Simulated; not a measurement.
Molecular dynamics on a 1×2×2 supercell (20 atoms) of BaTiO3 (R3m), relaxed with r2SCAN. Forces come from r2SCAN in a plane-wave code: a Langevin thermostat at fixed volume, 1700 K, steps of 1.5 fs. Spin polarisation is off, nuclei are classical, and the run is far too short for thermal averages.

```yaml
crystal:
  lattice:
    - [2.8399983119, 1.6396737899, 2.3313532713]
    - [-5.6799966239, 3.2793475798, 4.6627065427]
    - [0.0, -6.5586951596, 4.6627065427]
  atoms:
    - { symbol: Ba, position: [-0.0032057836, -0.0016028918, -0.0016028918] }
    - { symbol: Ti, position: [0.4833346622, 0.2416673311, 0.2416673311] }
    - { symbol: O, position: [0.5098255459, 0.254912773, 0.0097100148] }
    - { symbol: O, position: [0.0194200296, 0.254912773, 0.254912773] }
    - { symbol: O, position: [0.5098255459, 0.0097100148, 0.254912773] }
    - { symbol: Ba, position: [-0.0032057836, -0.0016028918, 0.4983971082] }
    - { symbol: Ti, position: [0.4833346622, 0.2416673311, 0.7416673311] }
    - { symbol: O, position: [0.5098255459, 0.254912773, 0.5097100148] }
    - { symbol: O, position: [0.0194200296, 0.254912773, 0.754912773] }
    - { symbol: O, position: [0.5098255459, 0.0097100148, 0.754912773] }
    - { symbol: Ba, position: [-0.0032057836, 0.4983971082, -0.0016028918] }
    - { symbol: Ti, position: [0.4833346622, 0.7416673311, 0.2416673311] }
    - { symbol: O, position: [0.5098255459, 0.754912773, 0.0097100148] }
    - { symbol: O, position: [0.0194200296, 0.754912773, 0.254912773] }
    - { symbol: O, position: [0.5098255459, 0.5097100148, 0.254912773] }
    - { symbol: Ba, position: [-0.0032057836, 0.4983971082, 0.4983971082] }
    - { symbol: Ti, position: [0.4833346622, 0.7416673311, 0.7416673311] }
    - { symbol: O, position: [0.5098255459, 0.754912773, 0.5097100148] }
    - { symbol: O, position: [0.0194200296, 0.754912773, 0.754912773] }
    - { symbol: O, position: [0.5098255459, 0.5097100148, 0.754912773] }
kpoints:
  mp_grid: { grid: [4, 2, 2] }
hamiltonian:
  xc: r2scan
scf:
  occupations: { method: fermi_dirac, width: 0.146 }
md:
  ensemble: nvt_langevin
  temperature: 1700
  timestep: 1.5
  n_steps: 40
  initial_velocities: maxwell_boltzmann
  seed: 2758
```

Run as `dft run input.yaml --threads 4 --pin off --max-ram 5529MiB --backend cpu --events-out ev --progress --plain --runs-dir out`. It ended after 7.6 min on 4 threads of Arm Neoverse V1, with other jobs on the host; peak host memory 1.5 GiB.

| step | t (fs) | T (K) | free energy F from step 0 (meV/atom) | kinetic energy (meV/atom) | largest force (eV/Å) |
| --- | --- | --- | --- | --- | --- |
| 0 | 0 | 1615 | 0.0 | 208.8 | 0.05 |
| 1 | 1.5 | 1599 | 1.9 | 206.6 | 0.47 |
| 2 | 3 | 1495 | 7.5 | 193.2 | 0.91 |
| 3 | 4.5 | 1382 | 16.1 | 178.6 | 1.31 |
| 4 | 6 | 1270 | 27.0 | 164.2 | 1.68 |
| 5 | 7.5 | 1107 | 38.7 | 143.2 | 1.96 |
| 6 | 9 | 1024 | 50.1 | 132.4 | 2.14 |
| 7 | 10.5 | 1048 | 61.7 | 135.5 | 2.29 |
| 8 | 12 | 969 | 72.9 | 125.3 | 2.51 |
| 9 | 13.5 | 802 | 82.0 | 103.7 | 2.64 |
| 10 | 15 | 831 | 88.3 | 107.4 | 2.75 |
| 11 | 16.5 | 935 | 92.8 | 120.8 | 2.85 |
| 12 | 18 | 830 | 96.0 | 107.3 | 2.89 |
| 13 | 19.5 | 850 | 98.1 | 109.8 | 2.81 |
| 14 | 21 | 849 | 99.6 | 109.7 | 2.61 |
| 15 | 22.5 | 920 | 101.4 | 118.9 | 2.34 |
| 16 | 24 | 967 | 103.9 | 125.0 | 2.29 |
| 17 | 25.5 | 931 | 107.1 | 120.3 | 2.71 |
| 18 | 27 | 917 | 110.5 | 118.5 | 3.01 |
| 19 | 28.5 | 951 | 112.6 | 122.9 | 3.09 |
| 20 | 30 | 872 | 114.5 | 112.7 | 3.00 |
| 21 | 31.5 | 794 | 116.4 | 102.7 | 2.99 |
| 22 | 33 | 787 | 118.2 | 101.7 | 3.03 |
| 23 | 34.5 | 804 | 119.0 | 103.9 | 3.04 |
| 24 | 36 | 837 | 119.1 | 108.1 | 3.07 |
| 25 | 37.5 | 861 | 118.9 | 111.3 | 3.09 |
| 26 | 39 | 965 | 118.1 | 124.7 | 3.03 |
| 27 | 40.5 | 993 | 117.4 | 128.3 | 2.92 |
| 28 | 42 | 1145 | 116.9 | 148.0 | 2.67 |
| 29 | 43.5 | 1257 | 116.4 | 162.5 | 2.61 |
| 30 | 45 | 1192 | 116.2 | 154.1 | 3.24 |
| 31 | 46.5 | 1147 | 116.4 | 148.3 | 3.76 |
| 32 | 48 | 1106 | 117.9 | 142.9 | 4.19 |

The temperature starts at 1615 K, is lowest at step 22 (787 K, 33 fs) and ends at 1106 K. The thermostat hasn't had time to restore it. The atoms start on their lattice sites with kinetic energy alone, so much of it first passes into potential energy. By the last step the atoms have moved 0.21 Å in the root mean square, the drift of the whole cell taken out, 0.32 Å at most. The job's limit cut the run after 32 of 40 steps.

Positions (Å) and forces (eV/Å) at step 32:
```
Ba   0.068  -0.177  -0.027    -0.912   0.593   0.758
Ti  -0.001   0.181   3.356     1.202  -0.957  -0.727
O    0.214   1.639   2.330    -0.775   1.335  -0.375
O   -1.389  -0.469   2.435    -0.357  -1.485  -0.489
O    1.394  -0.789   2.431     0.730  -0.755  -0.142
Ba  -0.128  -3.336   2.222     0.524   1.208   0.588
Ti   0.020  -3.240   5.636     0.167  -1.203   0.880
O   -0.069  -1.654   4.846     0.228   1.054  -0.658
O   -1.404  -4.004   4.685     0.067  -0.308   0.557
O    1.388  -3.895   4.624     0.230  -0.664   0.331
Ba  -2.803   1.845   2.520     0.354  -1.279  -1.793
Ti  -2.672   1.398   5.768    -0.661   0.481   0.233
O   -3.042   3.245   4.671     1.785   0.095   0.830
O   -4.049   0.740   4.612    -0.118  -0.160   0.674
O   -1.181   0.852   4.649    -3.032   1.317   2.578
Ba  -2.816  -1.779   4.769     0.252   0.468  -0.706
Ti  -2.958  -1.706   8.163     0.510   0.749   1.210
O   -2.785  -0.013   7.118     0.136   1.514  -1.890
O   -4.341  -2.310   7.289    -0.756  -0.923  -1.902
O   -1.536  -2.289   7.157     0.427  -1.079   0.044
```
